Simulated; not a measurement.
LDA, PBE, PBEsol and r²SCAN on MnS

```
Mn S
1.0
     0.00000    2.80000    2.80000
     2.80000    0.00000    2.80000
     2.80000    2.80000    0.00000
Mn S
1 1
Direct
  0.00000 0.00000 0.00000
  0.75000 0.75000 0.75000
```

Atoms are numbered in the order listed.

Conventional cell: a = 5.600 Å, b = 5.600 Å, c = 5.600 Å, α = 90.00°, β = 90.00°, γ = 90.00°. Mn (atom 1) has 4 S at 2.42 Å as nearest neighbours. S (atom 2) is surrounded by 4 Mn at 2.42 Å.

The cell is COD entry 9008854, as deposited and not checked against the literature; nothing was relaxed.

Other magnetic orders may lie lower; this is the state that the run reached.

One fixed cell is solved with several functionals by full-potential LAPW, scalar-relativistically. A positive pressure means that the functional wants a larger cell.

Settings: a Γ-centred 10×10×10 k mesh, Fermi–Dirac smearing of 0.05 eV, basis error target 0.5 meV/atom, spin-polarised from start moments Mn1 4 μB.

(1) One of the runs gave P (GPa) = -2.16, gap over the k mesh and a high-symmetry path (eV) = none, spin moment on Mn1 (μB) = 4.42, lowest spin-up level at Γ above −25 eV, from the valence-band top or, without a gap, the Fermi level (eV) = -13.87. Which setting was it?
A. r²SCAN
B. PBEsol
C. PBE
D. LDA

## Answers

(1) B. The full set:
| setting | P (GPa) | gap over the k mesh and a high-symmetry path (eV) | spin moment on Mn1 (μB) | lowest spin-up level at Γ above −25 eV, from the valence-band top or, without a gap, the Fermi level (eV) |
| --- | --- | --- | --- | --- |
| PBE | 1.06 | none | 4.45 | -13.92 |
| LDA | -5.85 | none | 4.31 | -13.73 |
| PBEsol | -2.16 | none | 4.42 | -13.87 |
| r²SCAN | 1.74 | 0.59 | 4.58 | -14.53 |

Time and hardware: 4 timed runs behind this (inputs of 2 atoms) took 38 to 88 s of wall time each, on one thread (processor not recorded). The program was a development build.
